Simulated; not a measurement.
## Ca₂GeN₂, one structure, two calculations

Cell: a refined structure from the COD, taken as it stands.

Space group P4_2/mbc (No. 135); a = 11.2004, c = 5.0482 Å.

```
site  Wyckoff  site symmetry       x       y       z
 Ca1       8h            m..  0.3672  0.4242  0.0000
 Ca9       8h            m..  0.0211  0.3498  0.0000
  Ge       8h            m..  0.2547  0.1559  0.0000
 N25       8h            m..  0.0899  0.1362  0.0000
 N33       8h            m..  0.3358  0.0097  0.0000
```

One atom of each set is listed.

First run. Method: Kohn–Sham DFT, PBE, plane waves and PAW, scalar-relativistic, 420 eV cutoff, Γ-centred 3×3×6 k-points, Fermi–Dirac smearing 0.02 eV.

```csv
site,V_zz (10²¹ V/m²),η
Ca1,1.79,0.62
Ca9,3.03,0.49
Ge,18.28,0.28
N25,4.16,0.64
N33,3.39,0.68
```

Second run. The same atoms and settings, except that the mesh is 3×3×7 and the Fermi–Dirac smearing is 0.05 eV.

Q: Given the first result, estimate the second.

A: 

```tsv
site	V_zz	η	change of V_zz
Ca1	1.84	0.64	+0.05
Ca9	3.06	0.47	+0.03
Ge	18.07	0.27	-0.21
N25	4.19	0.61	+0.03
N33	3.42	0.65	+0.03
```

The largest change of V_zz is on Ge, from 18.28 to 18.07. In per cent, |V_zz| changes by +1 on Ca, -1 on Ge, +1 on N (all sites that start above 2).

The largest force is 0.4 eV/Å, so the atoms aren't at the calculated equilibrium and relaxing them would move these values. Semilocal functionals make gaps too small and can close them, so the real compound need not be a metal.

Of two timed runs behind this (inputs of 40 atoms), the shorter took 78 s of wall time and the longer 81 s, on 4 threads of Arm Neoverse V1. Launch command: `dft run input.yaml --threads 4 --pin off --max-ram 8192MiB --backend cpu --events-out ev --progress --plain --runs-dir out`. The hosts were shared, so the times are rough. The program was a development build.
